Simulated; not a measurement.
# SiNi (Pnma): notebook

The runs below take SiNi through relaxation of cell and atoms, with LDA, RPBE+D3(BJ), PBEsol+D3(BJ), BLYP+D3(BJ).

All numbers are computed with an electronic-structure code; they aren't measurements. Logs are shortened: lines on timing, memory, paths and dates and some standing lists are left out, and cuts for length are marked.

## 1. The structure

The structure is orthorhombic, space group Pnma (No. 62). The conventional cell has a = 5.173 Å, b = 3.338 Å, c = 5.605 Å, α = 90.00°, β = 90.00°, γ = 90.00°. Around Ni (site symmetry m) lie 6 Si at 2.28 to 2.40 Å. Si (site symmetry m) is surrounded by 6 Ni at 2.28 to 2.40 Å.

## 2. Relaxation of cell and atoms, LDA, collinear spin, ferromagnetic start

Contents of input.yaml:

```yaml
crystal:
  lattice:
    - [5.1731, 0.0, 0.0]
    - [0.0, 3.3381, 0.0]
    - [0.0, 0.0, 5.6049]
  atoms:
    - { symbol: Ni, position: [0.99221, 0.75, 0.81248], spin: 1.0 }
    - { symbol: Ni, position: [0.50779, 0.25, 0.31248], spin: 1.0 }
    - { symbol: Ni, position: [0.49221, 0.75, 0.68752], spin: 1.0 }
    - { symbol: Ni, position: [0.00779, 0.25, 0.18752], spin: 1.0 }
    - { symbol: Si, position: [0.67872, 0.25, 0.9175] }
    - { symbol: Si, position: [0.82128, 0.75, 0.4175] }
    - { symbol: Si, position: [0.17872, 0.25, 0.5825] }
    - { symbol: Si, position: [0.32128, 0.75, 0.0825] }
hamiltonian:
  xc: lda
  pseudopotentials: { kind: paw }
magnetization:
  spin_polarized: true
kpoints:
  mp_grid: { grid: [5, 8, 5] }
scf:
  occupations: { method: fermi_dirac, width: 0.05 }
output:
  forces: true
  stress: true
  eigenvalues: true
relax:
  f_tol: 0.01
  max_steps: 40
  cell: { stress_tol: 0.05 }
```

Potentials or basis: built-in PAW.

The run is started by

```sh
> dft run input.yaml --threads 4 --pin off --max-ram 11264MiB --backend cpu --events-out ev --progress --plain --runs-dir out
```

Standard output:

```text
Warning: RAYON_NUM_THREADS=4 ignored (pool sized by the plan → 4); use --threads N
Engine: dft, x86_64-unknown-linux-gnu
Pseudopotentials: kind: paw
Pseudopotential: Ni, paw, valence charge 18, recommended cutoff 420 eV (normal), Ni.paw
Pseudopotential: Si, paw, valence charge 4, recommended cutoff 420 eV (normal), Si.paw
Functional definition: SPW92
  exchange = slater_x
  correlation = pw_c
Crystal: 8 atoms, lattice volume = 96.787 Å³
Basis set: ecut = 420 eV, 1905 PW (Γ)
Bands: 56, of which v1, the nominal top of the filled ones, is band 44 counted from 1 (43 counted from 0)
Symmetry: 8 space group operations
Space group: Pnma (ITA 62), of the structure as read, at distance tolerance 4.6e-5 Å
Magnetic group: BNS 62.441 (UNI 539), of the structure as read, at distance tolerance 4.6e-5 Å
k-points: 45 of 200
Non-local potential: Ni, projectors of the file, l = 0: 3, l = 1: 2, l = 2: 3, l = 3: 1
Non-local potential: Si, projectors of the file, l = 0: 2, l = 1: 2, l = 2: 2
PAW form: soft (Blöchl's): semilocal exchange-correlation on the pseudo side does not see the compensation charge
PAW frozen core: Ni, regenerated for the run's functional, and the local potential with it (the file was generated under x = pbe(κ = 0.804, μ = 0.2195149727645171), c = pbe(β = 0.06672455060314922))
PAW frozen core: Si, regenerated for the run's functional, and the local potential with it (the file was generated under x = pbe(κ = 0.804, μ = 0.2195149727645171), c = pbe(β = 0.06672455060314922))
PAW one-centre angular grid: Ni, 590 points (default); XC on 64 Gauss nodes
PAW one-centre angular grid: Si, 110 points (default); XC on 64 Gauss nodes
Initial density: superposition of atomic densities (chi_scale 0.1, normalization cell)
Starting moments: Σ|m| = 4 μB on 4 of 8 sites
Initial wavefunctions: pseudopotential atomic-orbital guess
Functional: x = slater, c = lda
SCF iter   1: F=—  HF=-25526.678776 eV  |F-HF|=—  |Δ(HF+E_count)|=         —  Δρ=7.72e-2 (↑7.72e-2 ↓2.92e-2)  dr2=3.95e0  dr2_m=1.37e0  M=1.613 μB ∫|m|=2.516 μB  β_m=0.30  ethr=3.10e-3  ⟨swp⟩=6.6  Hψ=19226  notcnv=0  defer=33
Mixer restart at iter 1: flushing history
[... 139 lines left out ...]
  E_nonlocal   = 2652.809141
  E_hartree    = 7566.015010
  E_xc         = -571.803981
  E_vxc        = -645.184206  (∫ρ·V_xc dr)
  E_paw        = -8194.732858  (= ΣΔE_a)
  E_vpaw       = -2110.535844  (= ΣTr[D̂ρ^β])
  E_aug_tail   = 0.001869  (compensation charges beyond the density's cutoff)
  E_ewald      = -10710.859296
  E_core_change = 2.073805  (= ΣΔE_core)
  E_smearing   = -0.011383  (= −TS)
  E_closure    = -0.000000  (closes the sum)
  Σ components = -25533.024501   (vs F -25533.024501, Δ=0.00e0)
--- Forces (eV/Å), atoms counted from 1 ---
  atom   1  Ni    -0.00045142    -0.00000000    -0.00151317
  atom   2  Ni     0.00045142    -0.00000000    -0.00151317
  atom   3  Ni    -0.00045142     0.00000000     0.00151317
  atom   4  Ni     0.00045142     0.00000000     0.00151317
  atom   5  Si    -0.00247626     0.00000000    -0.00097424
  atom   6  Si     0.00247626    -0.00000000    -0.00097424
  atom   7  Si    -0.00247626     0.00000000     0.00097424
  atom   8  Si     0.00247626    -0.00000000     0.00097424
  max |Σ_I F_I| component: 6.94e-18 eV/Å
--- Stress (GPa, compression-positive) ---
       -0.015200       0.000000      -0.000000
        0.000000      -0.007568      -0.000000
       -0.000000      -0.000000      -0.024143
  P = ⅓ Tr σ = -0.0156 GPa (-0.156 kbar)
--- Band table (eV; the first three rows and the last of 90) ---
  k-point 0 ↑: bands = ["-87.8859", "-87.8810", "-87.8794", "-87.8745", "-48.7873", "-48.7752", "-48.7682", "-48.7444", "-48.7195", "-48.7134", "-48.7101", "-48.7063", "-48.6926", "-48.6856", "-48.6618", "-48.6595", "1.9720", "5.6443", "6.6756", "7.4548", "8.5354", "9.0856", "10.6523", "11.0052", "11.0405", "11.1898", "11.3080", "11.3685", "11.5372", "11.7466", "12.0472", "12.0608", "12.3976", "12.5579", "12.7368", "12.8940", "13.0190", "13.0311", "13.1023", "13.2520", "13.5327", "13.9031", "14.1962", "14.4337", "16.1132", "16.8861", "18.7790", "19.0945", "19.3768", "19.9226", "20.4186", "21.5969", "21.6003", "21.9443", "22.4866", "22.7227"]
  k-point 1 ↑: bands = ["-87.8857", "-87.8821", "-87.8783", "-87.8748", "-48.7866", "-48.7778", "-48.7647", "-48.7467", "-48.7182", "-48.7128", "-48.7108", "-48.7072", "-48.6917", "-48.6861", "-48.6616", "-48.6597", "2.1654", "4.7891", "7.2532", "7.5365", "8.4696", "9.5955", "10.2529", "10.9700", "11.0677", "11.0743", "11.0856", "11.4711", "11.6044", "11.8258", "11.9775", "12.0673", "12.4637", "12.6540", "12.6699", "12.7029", "12.7880", "12.9968", "13.1605", "13.2337", "13.8173", "13.9939", "14.4278", "14.5231", "16.4305", "17.3751", "17.9518", "19.3082", "19.4830", "19.6818", "19.7338", "21.5971", "21.8848", "22.1624", "22.4643", "22.7020"]
  k-point 2 ↑: bands = ["-87.8849", "-87.8836", "-87.8768", "-87.8756", "-48.7846", "-48.7815", "-48.7585", "-48.7520", "-48.7154", "-48.7126", "-48.7114", "-48.7093", "-48.6897", "-48.6876", "-48.6611", "-48.6603", "2.7353", "3.6444", "7.7489", "7.8480", "8.4218", "9.2018", "10.3762", "10.7238", "11.1848", "11.1926", "11.2470", "11.4488", "11.8610", "11.8772", "11.9683", "12.1042", "12.2423", "12.3809", "12.4531", "12.5741", "12.9651", "13.0637", "13.1645", "13.3324", "13.8034", "14.0088", "14.7340", "15.5638", "15.9016", "16.7483", "18.3711", "19.0281", "19.4807", "19.8345", "20.6155", "21.4276", "21.4405", "21.5545", "22.2847", "22.7449"]
  k-point 44 ↓: bands = ["-87.8811", "-87.8811", "-87.8791", "-87.8791", "-48.7720", "-48.7720", "-48.7675", "-48.7675", "-48.7069", "-48.7069", "-48.7002", "-48.7002", "-48.6920", "-48.6920", "-48.6792", "-48.6792", "6.2548", "6.2548", "6.6025", "6.6025", "8.4395", "8.4395", "9.0120", "9.0120", "11.3541", "11.3541", "11.4419", "11.4419", "11.7258", "11.7258", "11.9838", "11.9838", "12.4656", "12.4656", "12.6111", "12.6111", "12.9809", "12.9809", "13.0654", "13.0654", "13.3127", "13.3127", "13.3824", "13.3824", "17.1889", "17.1889", "18.1490", "18.1490", "18.8251", "18.8251", "19.5363", "19.5363", "21.0747", "21.0747", "21.5716", "21.5716"]
--- Relaxed structure (6 steps of the walk, 6 accepted, 1 SCFs on fresh bases) ---
  F+E_penalty+E_count = -25533.02450086 eV   max|allowed force component| = 2.476e-3 eV/Å   (the final SCF, on the basis selected at the relaxed cell)
  cell:  # Å, volume = 92.1231 Å³
    - [5.026404348619327, 6.292882219112944e-33, 1.5218693290049637e-17]
    - [4.0606735142762404e-33, 3.352569130177647, -3.1505253965670255e-33]
    - [1.6489001569928908e-17, -5.2899493110507534e-33, 5.466800930181229]
  atoms:
    - { symbol: Ni, position: [0.9906608876543136, 0.75, 0.812068507050748] }
    - { symbol: Ni, position: [0.5093391123456864, 0.25, 0.3120685070507479] }
    - { symbol: Ni, position: [0.4906608876543136, 0.75, 0.6879314929492519] }
    - { symbol: Ni, position: [0.00933911234568641, 0.25, 0.18793149294925202] }
    - { symbol: Si, position: [0.6800227219608637, 0.25, 0.9115619738803146] }
    - { symbol: Si, position: [0.8199772780391366, 0.75, 0.41156197388031474] }
    - { symbol: Si, position: [0.18002272196086358, 0.25, 0.5884380261196852] }
    - { symbol: Si, position: [0.3199772780391365, 0.75, 0.08843802611968517] }
```

It took 54 s on 4 threads of Intel Xeon Platinum 8375C at 2.90GHz (Ice Lake), shared host; peak memory 0.74 GiB.

What came out:

```yaml
Free_energy: -25533.0245 eV
Relaxed_volume: 11.52 Å³/atom
Relaxed_cell: a = 5.026 Å, b = 3.353 Å, c = 5.467 Å, α = 90.00°, β = 90.00°, γ = 90.00°
Space_group_after_relaxing_to_0.05_Å: Pnma (No. 62)
Energy_gained_by_relaxing: 20.4 meV/atom
Ionic_steps: 7
Pressure_after_relaxing: 0.0 GPa
Band_gap_on_the_k_mesh: none (metal or under the smearing width)
Net_moment: 0.00 μB per cell
Absolute_moment: 0.00 μB per cell
```

Forces in eV/Å, atoms in the order of the input:
```
Ni   0.000  0.000 -0.002
Ni   0.000  0.000 -0.002
Ni   0.000  0.000  0.002
Ni   0.000  0.000  0.002
Si  -0.002  0.000 -0.001
Si   0.002  0.000 -0.001
Si  -0.002  0.000  0.001
Si   0.002  0.000  0.001
```

The path:
| step | energy change (eV) | largest force (eV/Å) | volume (Å³) |
| --- | --- | --- | --- |
| 1 | 0.0000 | 0.1597 | 96.79 |
| 2 | -0.1292 | 0.1361 | 94.06 |
| 3 | -0.1639 | 0.0582 | 91.83 |
| 4 | -0.1649 | 0.0248 | 92.09 |
| 5 | -0.1650 | 0.0052 | 92.14 |
| 6 | -0.1651 | 0.0025 | 92.12 |
| 7 | -0.1629 | 0.0027 | 92.12 |

Final structure:
```yaml
crystal:
  lattice:
    - [5.02640, 0.00000, 0.00000]
    - [0.00000, 3.35257, 0.00000]
    - [0.00000, 0.00000, 5.46680]
  atoms:
    - { symbol: Ni, position: [0.99066, 0.75000, 0.81207] }
    - { symbol: Ni, position: [0.50934, 0.25000, 0.31207] }
    - { symbol: Ni, position: [0.49066, 0.75000, 0.68793] }
    - { symbol: Ni, position: [0.00934, 0.25000, 0.18793] }
    - { symbol: Si, position: [0.68002, 0.25000, 0.91156] }
    - { symbol: Si, position: [0.81998, 0.75000, 0.41156] }
    - { symbol: Si, position: [0.18002, 0.25000, 0.58844] }
    - { symbol: Si, position: [0.31998, 0.75000, 0.08844] }
```

Caveat: the plane-wave basis is chosen anew once the cell has moved, so the energies of steps on either side of that aren't comparable; the PAW data sets come from PBE, with cores solved anew for the run's functional, which leaves a small shift of forces and pressure; the starting moments weren't kept.

## 3. Relaxation of cell and atoms, RPBE+D3(BJ), collinear spin, ferromagnetic start

Changes to input.yaml since step 2:

```diff
@@ -15,4 +15,5 @@
 hamiltonian:
-  xc: lda
+  xc: rpbe
   pseudopotentials: { kind: paw }
+  dispersion: d3bj
 magnetization:
```

Potentials or basis: built-in PAW.

The run is started by

```sh
> dft run input.yaml --threads 4 --pin off --max-ram 11264MiB --backend cpu --events-out ev --progress --plain --runs-dir out
```

Run time: 2.8 min. Hardware: 4 threads of Arm Neoverse V1, shared host; peak memory 0.73 GiB.

The run converged. Its results:

| Quantity | Value |
| --- | --- |
| Free energy | -25956.9804 eV |
| Relaxed volume | 10.09 Å³/atom |
| Relaxed cell | a = 4.722 Å, b = 3.682 Å, c = 4.642 Å, α = 90.00°, β = 90.00°, γ = 90.00° |
| Space group after relaxing (to 0.05 Å) | Pnma (No. 62) |
| Energy gained by relaxing | 189.3 meV/atom |
| Ionic steps | 13 |
| Pressure after relaxing | 0.0 GPa |
| Band gap on the k mesh | none (metal or under the smearing width) |
| Net moment | 0.00 μB per cell |
| Absolute moment | 0.00 μB per cell |

Forces in eV/Å, atoms in the order of the input:
```
Ni  -0.001  0.000 -0.002
Ni   0.001  0.000 -0.002
Ni  -0.001  0.000  0.002
Ni   0.001  0.000  0.002
Si  -0.001  0.000 -0.002
Si   0.001  0.000 -0.002
Si  -0.001  0.000  0.002
Si   0.001  0.000  0.002
```

Step by step:
```csv
step,energy change (eV),largest force (eV/Å),volume (Å³)
1,0.0000,0.2031,96.79
2,-0.8797,0.1820,89.40
3,-1.1348,0.2707,81.70
4,-1.2541,0.1517,82.23
5,-1.4063,0.1217,81.84
6,-1.4672,0.3043,79.93
7,-1.5039,0.1186,80.99
8,-1.5140,0.0142,80.69
9,-1.5141,0.0074,80.69
10,-1.5142,0.0007,80.68
11,-1.5141,0.0015,80.68
12,-1.5144,0.0022,80.69
13,-1.5144,0.0021,80.69
```

Final structure:
```yaml
crystal:
  lattice:
    - [4.72207, 0.00000, 0.00000]
    - [0.00000, 3.68153, 0.00000]
    - [0.00000, 0.00000, 4.64178]
  atoms:
    - { symbol: Ni, position: [0.96179, 0.75000, 0.83471] }
    - { symbol: Ni, position: [0.53821, 0.25000, 0.33471] }
    - { symbol: Ni, position: [0.46179, 0.75000, 0.66529] }
    - { symbol: Ni, position: [0.03821, 0.25000, 0.16529] }
    - { symbol: Si, position: [0.65229, 0.25000, 0.86521] }
    - { symbol: Si, position: [0.84771, 0.75000, 0.36521] }
    - { symbol: Si, position: [0.15229, 0.25000, 0.63479] }
    - { symbol: Si, position: [0.34771, 0.75000, 0.13479] }
```

Levels at points of the mesh, in eV from the Fermi level:
Spin up:
| k point | band 42 | band 43 | band 44 | band 45 | band 46 | band 47 |
| --- | --- | --- | --- | --- | --- | --- |
| (0.00, 0.00, 0.00) | -1.15 | -0.29 | 0.09 | 0.86 | 1.11 | 1.69 |
| (0.00, -0.50, 0.00) | -2.41 | -1.30 | -1.30 | -0.38 | -0.38 | 2.28 |
Spin down:
| k point | band 42 | band 43 | band 44 | band 45 | band 46 | band 47 |
| --- | --- | --- | --- | --- | --- | --- |
| (0.00, 0.00, 0.00) | -1.15 | -0.29 | 0.09 | 0.86 | 1.11 | 1.69 |
| (0.00, -0.50, 0.00) | -2.41 | -1.30 | -1.30 | -0.38 | -0.38 | 2.28 |

Caveat: the volume moved by over 15 %; the plane-wave basis is chosen anew once the cell has moved, so the energies of steps on either side of that aren't comparable; the volume moved by -17 % from the deposited cell, more than functionals usually miss; pairwise dispersion overbinds metals, which lowers pressure and volume; the PAW data sets come from PBE, with cores solved anew for the run's functional, which leaves a small shift of forces and pressure; the starting moments weren't kept.

## 4. Relaxation of cell and atoms, PBEsol+D3(BJ), collinear spin, ferromagnetic start

Changes to input.yaml since step 3:

```diff
@@ -15,3 +15,3 @@
 hamiltonian:
-  xc: rpbe
+  xc: pbesol
   pseudopotentials: { kind: paw }
```

The run is started by

```sh
> dft run input.yaml --threads 4 --pin off --max-ram 11264MiB --backend cpu --events-out ev --progress --plain --runs-dir out
```

Wall time 64 s (4 threads of Arm Neoverse V1, shared host); peak memory 0.71 GiB.

It converged, with:

| Item | Value |
| --- | --- |
| Free energy | -25714.0316 eV |
| Relaxed volume | 11.44 Å³/atom |
| Relaxed cell | a = 5.018 Å, b = 3.357 Å, c = 5.434 Å, α = 90.00°, β = 90.00°, γ = 90.00° |
| Space group after relaxing (to 0.05 Å) | Pnma (No. 62) |
| Energy gained by relaxing | 23.1 meV/atom |
| Ionic steps | 6 |
| Pressure after relaxing | 0.0 GPa |
| Largest force after relaxing | 0.008 eV/Å |
| Band gap on the k mesh | none (metal or under the smearing width) |
| Net moment | 0.00 μB per cell |
| Absolute moment | 0.00 μB per cell |

Forces on the atoms (eV/Å):
```
Ni  -0.003  0.000 -0.007
Ni   0.003  0.000 -0.007
Ni  -0.003  0.000  0.007
Ni   0.003  0.000  0.007
Si  -0.001  0.000  0.000
Si   0.001  0.000  0.000
Si  -0.001  0.000  0.000
Si   0.001  0.000  0.000
```

Step by step:
```tsv
step	energy change (eV)	largest force (eV/Å)	volume (Å³)
1	0.0000	0.0778	96.79
2	-0.1451	0.1023	93.80
3	-0.1847	0.0655	91.20
4	-0.1861	0.0265	91.52
5	-0.1863	0.0079	91.54
6	-0.1848	0.0079	91.54
```

Final structure:
```yaml
crystal:
  lattice:
    - [5.01831, 0.00000, 0.00000]
    - [0.00000, 3.35675, 0.00000]
    - [0.00000, 0.00000, 5.43425]
  atoms:
    - { symbol: Ni, position: [0.98913, 0.75000, 0.81417] }
    - { symbol: Ni, position: [0.51087, 0.25000, 0.31417] }
    - { symbol: Ni, position: [0.48913, 0.75000, 0.68583] }
    - { symbol: Ni, position: [0.01087, 0.25000, 0.18583] }
    - { symbol: Si, position: [0.67712, 0.25000, 0.91015] }
    - { symbol: Si, position: [0.82288, 0.75000, 0.41015] }
    - { symbol: Si, position: [0.17712, 0.25000, 0.58985] }
    - { symbol: Si, position: [0.32288, 0.75000, 0.08985] }
```

Levels at points of the mesh, in eV from the Fermi level:
Spin up:
| k point | band 41 | band 42 | band 43 | band 44 | band 45 | band 46 | band 47 | band 48 |
| --- | --- | --- | --- | --- | --- | --- | --- | --- |
| (0.00, 0.00, 0.00) | -1.78 | -1.60 | -1.17 | -0.93 | 0.69 | 1.52 | 3.27 | 3.71 |
| (0.00, -0.50, 0.00) | -2.13 | -2.13 | -1.50 | -1.50 | -0.60 | -0.60 | 2.14 | 2.14 |
Spin down:
| k point | band 41 | band 42 | band 43 | band 44 | band 45 | band 46 | band 47 | band 48 |
| --- | --- | --- | --- | --- | --- | --- | --- | --- |
| (0.00, 0.00, 0.00) | -1.78 | -1.60 | -1.17 | -0.93 | 0.69 | 1.52 | 3.27 | 3.71 |
| (0.00, -0.50, 0.00) | -2.13 | -2.13 | -1.50 | -1.50 | -0.60 | -0.60 | 2.14 | 2.14 |

Caveat: the plane-wave basis is chosen anew once the cell has moved, so the energies of steps on either side of that aren't comparable; pairwise dispersion overbinds metals, which lowers pressure and volume; the PAW data sets come from PBE, with cores solved anew for the run's functional, which leaves a small shift of forces and pressure; the starting moments weren't kept.

[end of part 1 of 2]
